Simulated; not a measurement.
Crystal: ZrO2.

```xyz
12
Lattice="5.2600 0.0000 0.0000 0.0000 5.0680 0.0000 0.0000 0.0000 5.0770" Properties=species:S:1:pos:R:3 pbc="T T T"
Zr    2.7878    3.7148    1.2692
Zr    2.4722    1.3532    3.8077
Zr    0.1578    1.3532    1.2692
Zr    5.1022    3.7148    3.8077
O     3.8345    2.3465    2.5385
O     1.4255    2.7215    0.0000
O     1.2045    2.7215    2.5385
O     4.0555    2.3465    0.0000
O     4.5289    4.7234    2.0003
O     0.7311    0.3446    4.5388
O     1.8989    0.3446    2.0003
O     3.3611    4.7234    4.5388
```

Measurements of this composition are mostly on another form, of space group No. 14.

Base run:

```yaml
Program: an electronic-structure code
Functional: PBE
Potentials_or_basis: built-in PAW
Cutoff: "420 eV (not typed: the program's choice for these potentials)"
k_mesh: 4 × 4 × 4
Occupations: fermi-dirac, width 0.05 eV
Spin: no spin polarisation
```

Its results: band gap on the k mesh 3.88 eV, indirect (least direct gap 4.01 eV); pressure 6.2 GPa; largest force 0.236 eV/Å.

Q: The run is repeated on the same cell with these changes: functional from PBE to PBEsol. What comes out?

A: Band gap on the k mesh 3.82 eV, indirect (least direct gap 3.95 eV); pressure -0.9 GPa; largest force 0.214 eV/Å.

PBEsol binds more tightly than PBE, so the same cell stands under less pressure.

Caveats: the PAW data sets come from PBE, with cores solved anew for the run's functional, which leaves a small shift of forces and pressure (some runs).

Wall-clock times with 12 atoms in the input: PBEsol band structure, 38 s; PBE band structure, 60 s. They ran on 4 threads of Arm Neoverse V1. Launch command: `dft run input.yaml --threads 4 --pin off --max-ram 11264MiB --backend cpu --events-out ev --progress --plain --runs-dir out`. Each time covers all that its run computed. The hosts were shared with other jobs. The program was a development build.
